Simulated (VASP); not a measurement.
# InP in VASP: further runs, part 2 of 2

VASP 6.6.1. The steps go on from the part before.

## Step 5: Single point, PBE0

This run uses another cell than the first one, of 25.17 Å³/atom.

The input, POSCAR:

```
InP
1.0
    0.0000000000      2.9305000000      2.9305000000
    2.9305000000      0.0000000000      2.9305000000
    2.9305000000      2.9305000000      0.0000000000
In P
1 1
Direct
    0.0000000000      0.0000000000      0.0000000000
    0.7500000000      0.7500000000      0.7500000000
```

The input, INCAR.step1:

```
SYSTEM = InP
ALGO     = Normal         ! electronic algorithm
EDIFF    = 1E-5           ! SCF threshold, eV
ENCUT    = 520            ! plane-wave cutoff, eV
GGA      = PE             ! functional
ISIF     = 2              ! what is computed and relaxed
ISMEAR   = -1             ! smearing method
LASPH    = .True.         ! aspherical terms in the spheres
LCHARG   = .False.        ! write CHGCAR
LREAL    = .False.        ! projectors in reciprocal space
LWAVE    = .True.         ! write WAVECAR
NBANDS   = 16             ! bands
NELM     = 80             ! most SCF steps
PREC     = Accurate       ! precision mode
SIGMA    = 0.05           ! smearing width, eV
```

The input, INCAR.step2:

```
SYSTEM = InP
AEXX     = 0.25           ! exact-exchange fraction
ALGO     = Normal         ! electronic algorithm
EDIFF    = 1E-6           ! SCF threshold, eV
ENCUT    = 520            ! plane-wave cutoff, eV
GGA      = PE             ! functional
ISIF     = 2              ! what is computed and relaxed
ISMEAR   = -1             ! smearing method
ISTART   = 1            
LASPH    = .True.         ! aspherical terms in the spheres
LCHARG   = .False.        ! write CHGCAR
LHFCALC  = .True.         ! exact exchange
LREAL    = .False.        ! projectors in reciprocal space
LWAVE    = .False.        ! write WAVECAR
NBANDS   = 16             ! bands
NELM     = 80             ! most SCF steps
PREC     = Accurate       ! precision mode
PRECFOCK = Normal       
SIGMA    = 0.05           ! smearing width, eV
```

The input, KPOINTS:

```
k-points
0
Gamma
  6 6 6
  0 0 0
```

Potentials or basis: VASP PAW PBE potentials, release 64 (In_d, P).

Run with:

```
> cat potpaw_PBE.64/In_d/POTCAR potpaw_PBE.64/P/POTCAR > POTCAR
> cp INCAR.step1 INCAR
> mpirun -np 1 vasp_std > vasp.out
> cp INCAR.step2 INCAR
> mpirun -np 1 vasp_std > vasp.out
```

OUTCAR:

```text
SYSTEM = InP
   AEXX = 0.25
   EDIFF = 1E-6
   ENCUT = 520
   GGA = PE
   ISIF = 2
   ISMEAR = -1
   ISTART = 1
   LASPH = .True.
   LHFCALC = .True.
   LREAL = .False.
   NELM = 80
   PREC = Accurate
   PRECFOCK = Normal

 ion  position               nearest neighbor table
   1  0.000  0.000  0.000-   2 2.54   2 2.54   2 2.54   2 2.54
   2  0.750  0.750  0.750-   1 2.54   1 2.54   1 2.54   1 2.54

  LATTYP: Found a face centered cubic cell.
 ALAT       =     5.8610000000

  Lattice vectors:

 A1 = (   0.0000000000,   2.9305000000,   2.9305000000)
 A2 = (   2.9305000000,   0.0000000000,   2.9305000000)
 A3 = (   2.9305000000,   2.9305000000,   0.0000000000)

Analysis of symmetry for initial positions (statically):
=====================================================================
 Subroutine PRICEL returns:
 Original cell was already a primitive cell.

 Routine SETGRP: Setting up the symmetry group for a
 face centered cubic supercell.

 Subroutine GETGRP returns: Found 24 space group operations
 (whereof 24 operations were pure point group operations)
 out of a pool of 48 trial point group operations.

The static configuration has the point symmetry T_d .

Analysis of symmetry for dynamics (positions and initial velocities):
=====================================================================
 Subroutine PRICEL returns:
 Original cell was already a primitive cell.

 Routine SETGRP: Setting up the symmetry group for a
 face centered cubic supercell.

 Subroutine GETGRP returns: Found 24 space group operations
 (whereof 24 operations were pure point group operations)
 out of a pool of 48 trial point group operations.

The dynamic configuration has the point symmetry T_d .

 Subroutine INISYM returns: Found 24 space group operations
 (whereof 24 operations are pure point group operations),
 and found     1 'primitive' translations

----------------------------------------------------------------------------------------
[... 110 lines left out ...]
   LHFCALC =     T    Hartree Fock is set to
   PRECFOCK=normal    Normal, Fast or Accurate (Low or Medium for compatibility)
   ENCUT4O =  -1.0   cutoff for four orbital integrals eV
   NKREDX  =     1    reduce k-point grid by
   NKREDY  =     1    reduce k-point grid by
   NKREDZ  =     1    reduce k-point grid by
   AEXX    =    0.2500 exact exchange contribution
   HFSCREEN=    0.0000 screening length (either q_TF or 0.3 A-1)
   HFSCREENC=   0.0000 screening length for correlation (either q_TF or 0.3 A-1)
   ENCUTFOCK=  -1.0 apply spherical cutoff to Coloumb kernel
   IVDW    =     0    specifies the selected vdW correction
   LEPSILON=     F    determine dielectric tensor
   LRPA    =     F    only Hartree local field effects (RPA)
 non-spin polarized calculation
  energy-cutoff  :      520.00
  volume of cell :       50.33
 maximum number of plane-waves:      1380
  NGX = 24; NGY = 24; NGZ = 24

 number of electron      18.0000005 magnetization

 Free energy of the ion-electron system (eV)
  ---------------------------------------------------
  ext. energy  EPLUGINS =         0.00000000
  ---------------------------------------------------
  free energy    TOTEN  =       -10.88976738 eV

  energy without entropy =      -10.88976738  energy(sigma->0) =      -10.88976738

 E-fermi :   5.4577     XC(G=0):  -7.3492

 val. band max:        4.4223451351   @ k =   0.0000   0.0000   0.0000
 cond. band min:       6.5619069399   @ k =   0.0000   0.0000   0.0000
 fundamental gap:      2.1395618048
 Fermi energy:         5.4577098678

 k-point     1 :       0.0000    0.0000    0.0000
  band No.  band energies     occupation
      1     -11.5357      2.00000
      2     -11.5357      2.00000
      3     -11.5357      2.00000
      4     -11.3732      2.00000
      5     -11.3732      2.00000
      6      -8.4141      2.00000
[... 281 lines left out ...]
      3     -11.4367      2.00000
      4     -11.4029      2.00000
      5     -11.3528      2.00000
      6      -5.7572      2.00000
[... 8 lines left out ...]
     15      17.6995      0.00000
     16      18.3925      0.00000

------------------------ aborting loop because EDIFF is reached ----------------------------------------

  FORCE on cell =-STRESS in cart. coord.  units (eV):
  Direction    XX          YY          ZZ          XY          YZ          ZX
  --------------------------------------------------------------------------------------
  -------------------------------------------------------------------------------------
  Total        0.3421041      0.3421041      0.3421041      0.0000000      0.0000000     -0.0000000
  in kB       10.8896453     10.8896453     10.8896453      0.0000000      0.0000000     -0.0000000
  external PRESSURE =      10.8896453 kB  Pullay stress =       0.0000000 kB

 VOLUME and BASIS-vectors are now :
 -----------------------------------------------------------------------------
  energy-cutoff  :      520.00
  volume of cell :       50.33
      direct lattice vectors                 reciprocal lattice vectors
     0.000000000  2.930500000  2.930500000    -0.170619348  0.170619348  0.170619348
     2.930500000  0.000000000  2.930500000     0.170619348 -0.170619348  0.170619348
     2.930500000  2.930500000  0.000000000     0.170619348  0.170619348 -0.170619348

 POSITION                                       TOTAL-FORCE (eV/Angst)
 -----------------------------------------------------------------------------------
      0.00000      0.00000      0.00000         0.000000      0.000000      0.000000
      4.39575      4.39575      4.39575        -0.000000     -0.000000     -0.000000
 -----------------------------------------------------------------------------------
    total drift:                               -0.000055     -0.000052     -0.000031

  FREE ENERGIE OF THE ION-ELECTRON SYSTEM (eV)
  ---------------------------------------------------
  free  energy   TOTEN  =       -10.8897673808 eV

  energy  without entropy=      -10.8897673808  energy(sigma->0) =      -10.88976738
```

OUTCAR.step1:

```text
SYSTEM = InP
   EDIFF = 1E-5
   ENCUT = 520
   GGA = PE
   ISIF = 2
   ISMEAR = -1
   LASPH = .True.
[... 513 lines left out ...]
      0.00000      0.00000      0.00000        -0.000000     -0.000000     -0.000000
      4.39575      4.39575      4.39575         0.000000      0.000000      0.000000
 -----------------------------------------------------------------------------------
    total drift:                                0.000000      0.000000      0.000000

  FREE ENERGIE OF THE ION-ELECTRON SYSTEM (eV)
  ---------------------------------------------------
  free  energy   TOTEN  =        -8.3700914256 eV

  energy  without entropy=       -8.3700805994  energy(sigma->0) =       -8.37008601
```

OSZICAR.step1:

```text
N       E                     dE             d eps       ncg     rms          rms(c)
DAV:   1     0.108564899355E+03    0.10856E+03   -0.84743E+03   512   0.127E+03
DAV:   2    -0.177343424854E+01   -0.11034E+03   -0.10651E+03   584   0.289E+02
DAV:   3    -0.861504321013E+01   -0.68416E+01   -0.68112E+01   672   0.718E+01
DAV:   4    -0.878747933414E+01   -0.17244E+00   -0.17238E+00   640   0.124E+01
DAV:   5    -0.879683606581E+01   -0.93567E-02   -0.93565E-02   760   0.242E+00    0.570E+00
DAV:   6    -0.839891104235E+01    0.39793E+00   -0.62283E-01   816   0.130E+01    0.343E+00
DAV:   7    -0.836871823710E+01    0.30193E-01   -0.16127E-01   736   0.322E+00    0.126E+00
DAV:   8    -0.836921353507E+01   -0.49530E-03   -0.16134E-02   672   0.149E+00    0.334E-01
DAV:   9    -0.836985701261E+01   -0.64348E-03   -0.13114E-03   616   0.376E-01    0.161E-01
DAV:  10    -0.837001649808E+01   -0.15949E-03   -0.25615E-04   784   0.218E-01    0.104E-01
DAV:  11    -0.837009227059E+01   -0.75773E-04   -0.12506E-04   576   0.102E-01    0.477E-02
DAV:  12    -0.837009142556E+01    0.84503E-06   -0.75811E-06   472   0.265E-02
   1 F= -.83700914E+01 E0= -.83700860E+01  d E =-.108262E-04
```

It took 33 min on 1 thread of AMD EPYC 7R13 (Zen 3), shared host; peak memory 0.17 GiB.

What came out:

| Item | Value |
| --- | --- |
| Free energy | -10.8898 eV |
| Pressure | 1.1 GPa |
| Band gap on the k mesh | 2.14 eV |

Caveat: the PAW data sets were made with another functional, which shifts forces and pressure a little; spin-orbit coupling is left out, which moves the levels of the heavy elements.

## Step 6: Summary

| level | spin | cell | k mesh | cutoff (eV) | smearing | dipole correction | tolerance level | purpose | grid for exact exchange (PRECFOCK) | share of exact exchange | gap on the mesh (eV) | pressure (GPa) |
| --- | --- | --- | --- | --- | --- | --- | --- | --- | --- | --- | --- | --- |
| b88 exchange, pbe correlation | off | a = 4.199 Å, angles 60.0°, 2 atoms, atomic positions A | 8 × 8 × 8 | 500 | fermi-dirac 0.05 eV | no | - | - | - | - | 0.48 | 0.5 |
| b88 exchange, pbe correlation | off | a = 4.226 Å, angles 60.0°, 2 atoms, atomic positions A | 8 × 8 × 8 | 500 | fermi-dirac 0.05 eV | no | - | - | - | - | 0.37 | -0.6 |
| PBEsol | non-collinear, zero start, SOC | a = 4.124, b = 4.124, c = 4.144 Å, angles 59.8, 59.8, 60.3°, 2 atoms, atomic positions B | 10 × 10 × 10 | 580 | gaussian 0.03 eV | - | standard | forces | - | - | - | 1.4 |
| PBE0 | off | a = 4.144 Å, angles 60.0°, 2 atoms, atomic positions A | 6 × 6 × 6 | 520 | fermi-dirac 0.05 eV | no | - | - | Normal | 0.25 | 2.14 | 1.1 |

Alike in all rows: task single point; potentials or basis VASP PAW PBE potentials, release 64 (In_d, P).

Caveats: the PAW data sets were made with another functional, which shifts forces and pressure a little; spin-orbit coupling is left out, which moves the levels of the heavy elements (at least some runs).

Total energies depend on the potentials used, so only differences within one code and one set of settings carry meaning.

## Step 7: Against experiment

Step 2. A measured gap of InP is 1.4236 eV (direct; 1.6 K; a printed reference work, data compilation); the calculated 0.48 eV misses it by -0.95 eV. Spin-orbit coupling on In is left out. The value is that of b88 exchange, pbe correlation, without temperature or zero-point motion.

Step 3. Against the measured gap of InP, 1.4236 eV (direct; 1.6 K; a printed reference work, data compilation), the calculated 0.37 eV is off by -1.05 eV. So large a miss can be the level of theory's own, or it may mean another phase, state or a wrong row. Spin-orbit coupling on In is left out. The value is that of b88 exchange, pbe correlation, without temperature or zero-point motion.
